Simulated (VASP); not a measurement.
# YHg (Pm-3m) in VASP: notebook, part 2 of 2

VASP 6.6.1.

## (4) Single point, PBEsol

INCAR

```
SYSTEM = YHg
PREC = Accurate
ENCUT = 450
EDIFF = 1E-6
ISMEAR = 1
SIGMA = 0.2
LREAL = .False.
LASPH = .True.
NELM = 100
ALGO = Normal
ISIF = 2
LWAVE = .False.
LCHARG = .False.
GGA = PS
ADDGRID = .False.
```

KPOINTS

```
Automatic mesh
0
Gamma
  7 7 7
  0 0 0
```

POSCAR

```
YHg
1.0
    3.6800000000      0.0000000000      0.0000000000
    0.0000000000      3.6800000000      0.0000000000
    0.0000000000      0.0000000000      3.6800000000
Hg Y
1 1
Direct
    0.0000000000      0.0000000000      0.0000000000
    0.5000000000      0.5000000000      0.5000000000
```

Potentials or basis: VASP PAW PBE potentials, release 64 (Hg, Y_sv).

Command:

```bash
cat potpaw_PBE.64/Hg/POTCAR potpaw_PBE.64/Y_sv/POTCAR > POTCAR
mpirun -np 1 vasp_std > vasp.out
```

OUTCAR:

```text
SYSTEM = YHg
   PREC = Accurate
   ENCUT = 450
   EDIFF = 1E-6
   ISMEAR = 1
   LREAL = .False.
   LASPH = .True.
   NELM = 100
   ISIF = 2
   GGA = PS

 Found     20 irreducible k-points:

 Following reciprocal coordinates:
            Coordinates               Weight
  0.000000  0.000000  0.000000      1.000000
  0.142857  0.000000  0.000000      6.000000
  0.285714  0.000000  0.000000      6.000000
  0.428571  0.000000  0.000000      6.000000
  0.142857  0.142857  0.000000     12.000000
  0.285714  0.142857  0.000000     24.000000
   k-points           NKPTS =     20   k-points in BZ     NKDIM =     20   number of bands    NBANDS=     15
[... 188 lines left out ...]
  --------------------------------------------------------------------------------------
  -------------------------------------------------------------------------------------
  Total       -0.2724292     -0.2724292     -0.2724292      0.0000000      0.0000000      0.0000000
  in kB       -8.7583199     -8.7583199     -8.7583199      0.0000000      0.0000000      0.0000000
  external PRESSURE =      -8.7583199 kB  Pullay stress =       0.0000000 kB

 VOLUME and BASIS-vectors are now :
 -----------------------------------------------------------------------------
  energy-cutoff  :      450.00
  volume of cell :       49.84
      direct lattice vectors                 reciprocal lattice vectors
     3.680000000  0.000000000  0.000000000     0.271739130  0.000000000  0.000000000
     0.000000000  3.680000000  0.000000000     0.000000000  0.271739130  0.000000000
     0.000000000  0.000000000  3.680000000     0.000000000  0.000000000  0.271739130

 POSITION                                       TOTAL-FORCE (eV/Angst)
 -----------------------------------------------------------------------------------
      0.00000      0.00000      0.00000         0.000000      0.000000      0.000000
      1.84000      1.84000      1.84000         0.000000      0.000000      0.000000
 -----------------------------------------------------------------------------------
    total drift:                               -0.000000      0.000000      0.000000

  FREE ENERGIE OF THE ION-ELECTRON SYSTEM (eV)
  ---------------------------------------------------
  free  energy   TOTEN  =        -8.6230875556 eV

  energy  without entropy=       -8.6306127137  energy(sigma->0) =       -8.62559594
```

OSZICAR:

```text
N       E                     dE             d eps       ncg     rms          rms(c)
DAV:   1     0.121214370218E+03    0.12121E+03   -0.11168E+04   608   0.131E+03
DAV:   2    -0.404071818779E+01   -0.12526E+03   -0.12321E+03   712   0.324E+02
DAV:   3    -0.905043571986E+01   -0.50097E+01   -0.50044E+01   938   0.549E+01
DAV:   4    -0.917134372700E+01   -0.12091E+00   -0.12090E+00   739   0.583E+00
DAV:   5    -0.917268786115E+01   -0.13441E-02   -0.13441E-02   794   0.542E-01    0.291E+01
DAV:   6    -0.871856530279E+01    0.45412E+00   -0.85630E-01   726   0.925E+00    0.179E+01
DAV:   7    -0.863030785002E+01    0.88257E-01   -0.68516E-01   786   0.564E+00    0.303E+00
DAV:   8    -0.862513753971E+01    0.51703E-02   -0.50603E-02   774   0.159E+00    0.541E-01
DAV:   9    -0.862307432153E+01    0.20632E-02   -0.12924E-02   752   0.824E-01    0.135E-01
DAV:  10    -0.862308269906E+01   -0.83775E-05   -0.62753E-04   708   0.151E-01    0.281E-02
DAV:  11    -0.862308706603E+01   -0.43670E-05   -0.20687E-05   793   0.384E-02    0.897E-03
DAV:  12    -0.862308809179E+01   -0.10258E-05   -0.32179E-06   636   0.126E-02    0.812E-03
DAV:  13    -0.862308755556E+01    0.53623E-06   -0.64063E-07   377   0.667E-03
   1 F= -.86230876E+01 E0= -.86255959E+01  d E =0.752516E-02
```

stdout:

```text
POSCAR found type information on POSCAR HgY
 POSCAR found :  2 types and       2 ions
 scaLAPACK will be used
 -----------------------------------------------------------------------------
|                                                                             |
|                                                                             |
|     You enforced a specific xc type in the INCAR file but a different       |
|     I HOPE YOU KNOW WHAT YOU ARE DOING!                                     |
|                                                                             |
 -----------------------------------------------------------------------------

 LDA part: xc-table for (Slater+PW92), standard interpolation
 POSCAR, INCAR and KPOINTS ok, starting setup
 FFT: planning ... GRIDC
 FFT: planning ... GRID_SOFT
 FFT: planning ... GRID
 WAVECAR not read
 entering main loop
```

Run time: 18 s. Hardware: 1 thread of Intel Xeon Platinum 8259CL at 2.50GHz (Skylake/Cascade Lake), shared host; peak memory 0.17 GiB.

These settings aren't checked as converged: the numbers below hold their error.

Results:

```
Free energy            : -8.6231 eV
Pressure               : -0.9 GPa
Band gap on the k mesh : none (metal or under the smearing width)
```

Caveat: the PAW data sets were made with another functional, which shifts forces and pressure a little.

## (5) Single point, PBEsol

INCAR is that of step 4.

KPOINTS is that of step 4.

POSCAR

```
YHg
1.0
    3.6800000000      0.0000000000      0.0000000000
    0.0000000000      3.6800000000      0.0000000000
    0.0000000000      0.0000000000      3.6800000000
Hg Y
1 1
Direct
    0.0057800000     -0.0112100000      0.0188910000
    0.4907350000      0.4892580000      0.5051630000
```

Potentials or basis: VASP PAW PBE potentials, release 64 (Hg, Y_sv).

Command:

```bash
cat potpaw_PBE.64/Hg/POTCAR potpaw_PBE.64/Y_sv/POTCAR > POTCAR
mpirun -np 1 vasp_std > vasp.out
```

OUTCAR:

```text
SYSTEM = YHg
   PREC = Accurate
   ENCUT = 450
   EDIFF = 1E-6
   ISMEAR = 1
   LREAL = .False.
   LASPH = .True.
   NELM = 100
   ISIF = 2
   GGA = PS

 Found    172 irreducible k-points:

 Following reciprocal coordinates:
            Coordinates               Weight
  0.000000  0.000000  0.000000      1.000000
  0.142857  0.000000  0.000000      2.000000
  0.000000  0.142857  0.000000      2.000000
  0.000000  0.000000  0.142857      2.000000
  0.285714  0.000000  0.000000      2.000000
  0.000000  0.285714  0.000000      2.000000
   k-points           NKPTS =    172   k-points in BZ     NKDIM =    172   number of bands    NBANDS=     15
[... 188 lines left out ...]
  --------------------------------------------------------------------------------------
  -------------------------------------------------------------------------------------
  Total       -0.2454989     -0.2322383     -0.2430096     -0.0010125     -0.0009605      0.0305983
  in kB       -7.8925372     -7.4662221     -7.8125098     -0.0325520     -0.0308780      0.9837038
  external PRESSURE =      -7.7237564 kB  Pullay stress =       0.0000000 kB

 VOLUME and BASIS-vectors are now :
 -----------------------------------------------------------------------------
  energy-cutoff  :      450.00
  volume of cell :       49.84
      direct lattice vectors                 reciprocal lattice vectors
     3.680000000  0.000000000  0.000000000     0.271739130  0.000000000  0.000000000
     0.000000000  3.680000000  0.000000000     0.000000000  0.271739130  0.000000000
     0.000000000  0.000000000  3.680000000     0.000000000  0.000000000  0.271739130

 POSITION                                       TOTAL-FORCE (eV/Angst)
 -----------------------------------------------------------------------------------
      0.02127      3.63875      0.06952        -0.138704      0.004375     -0.126826
      1.80590      1.80047      1.85900         0.138704     -0.004375      0.126826
 -----------------------------------------------------------------------------------
    total drift:                               -0.000047     -0.000022     -0.000031

  FREE ENERGIE OF THE ION-ELECTRON SYSTEM (eV)
  ---------------------------------------------------
  free  energy   TOTEN  =        -8.6160602946 eV

  energy  without entropy=       -8.6232462724  energy(sigma->0) =       -8.61845562
```

Wall time 86 s (1 thread of Intel Xeon Platinum 8259CL at 2.50GHz (Skylake/Cascade Lake), shared host); peak memory 0.27 GiB.

The run converged, but some of its settings lie outside the range that counts as converged, so its numbers aren't taken as properties of the crystal.

What came out:

| Property | Result |
| --- | --- |
| Free energy | -8.6161 eV |
| Pressure | -0.8 GPa |
| Largest force | 0.188 eV/Å |
| Band gap on the k mesh | none (metal or under the smearing width) |

Caveat: the PAW data sets were made with another functional, which shifts forces and pressure a little.

## (6) Single point, PBEsol

INCAR: that of step 5 with these lines changed.

```diff
@@ -2,3 +2,3 @@
 PREC = Accurate
-ENCUT = 450
+ENCUT = 550
 EDIFF = 1E-6
```

KPOINTS is that of step 5.

POSCAR

```
YHg
1.0
    3.6800000000      0.0000000000      0.0000000000
    0.0000000000      3.6800000000      0.0000000000
    0.0000000000      0.0000000000      3.6800000000
Hg Y
1 1
Direct
    0.0000000000      0.0000000000      0.0000000000
    0.5000000000      0.5000000000      0.5000000000
```

Potentials or basis: VASP PAW PBE potentials, release 64 (Hg, Y_sv).

Command:

```bash
cat potpaw_PBE.64/Hg/POTCAR potpaw_PBE.64/Y_sv/POTCAR > POTCAR
mpirun -np 1 vasp_std > vasp.out
```

Wall time 17 s (1 thread of Intel Xeon Platinum 8259CL at 2.50GHz (Skylake/Cascade Lake), shared host); peak memory 0.17 GiB.

These settings aren't checked as converged: the numbers below hold their error.

Results:

```
Free energy            : -8.6228 eV
Pressure               : -0.9 GPa
Band gap on the k mesh : none (metal or under the smearing width)
```

Caveat: the PAW data sets were made with another functional, which shifts forces and pressure a little.
